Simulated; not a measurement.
A plane-wave DFT run (scalar-relativistic PAW potentials unless the input names others): input and command.

```yaml
crystal:
  lattice:
    - [0.0, 5.5501331476, 5.5501331476]
    - [5.5501331476, 0.0, 5.5501331476]
    - [5.5501331476, 5.5501331476, 0.0]
  atoms:
    - { symbol: Rb, position: [0.75, 0.75, 0.75], spin: 2.0 }
    - { symbol: Rb, position: [0.25, 0.25, 0.25] }
    - { symbol: Te, position: [0.0, 0.0, 0.0] }
    - { symbol: Br, position: [0.7534675827, 0.2465324173, 0.7534675827] }
    - { symbol: Br, position: [0.2465324173, 0.2465324173, 0.7534675827] }
    - { symbol: Br, position: [0.7534675827, 0.7534675827, 0.2465324173] }
    - { symbol: Br, position: [0.2465324173, 0.7534675827, 0.2465324173] }
    - { symbol: Br, position: [0.2465324173, 0.7534675827, 0.7534675827] }
    - { symbol: Br, position: [0.7534675827, 0.2465324173, 0.2465324173] }
basis:
  ecutwfc: 420
kpoints:
  mp_grid: { grid: [4, 4, 4] }
hamiltonian:
  xc: pbe
scf:
  occupations: { method: gaussian, width: 0.02 }
  max_iter: 75
output:
  forces: true
  eigenvalues: true
  stress: true
relax:
  adjacent_minimum: "off"
  f_tol: 0.01
  max_steps: 80
  cell: { stress_tol: 0.05 }
```

```bash
dft run input.yaml --threads 1 --pin off --max-ram 2560MiB --backend cpu --events-out ev --progress --plain --runs-dir out
```

What is wrong with this input?

The program refuses it, because of a moment without spin polarisation (crystal.atoms[0].spin: not typed → 2.0). Without that key it is accepted.

Abridged log:
```
Error: inconsistent input (magnetization.spin_polarized): false but per-atom `spin:`, `per_species`, `initial_magnetization`, `magnetic_field`, or `spin_locking` is set
```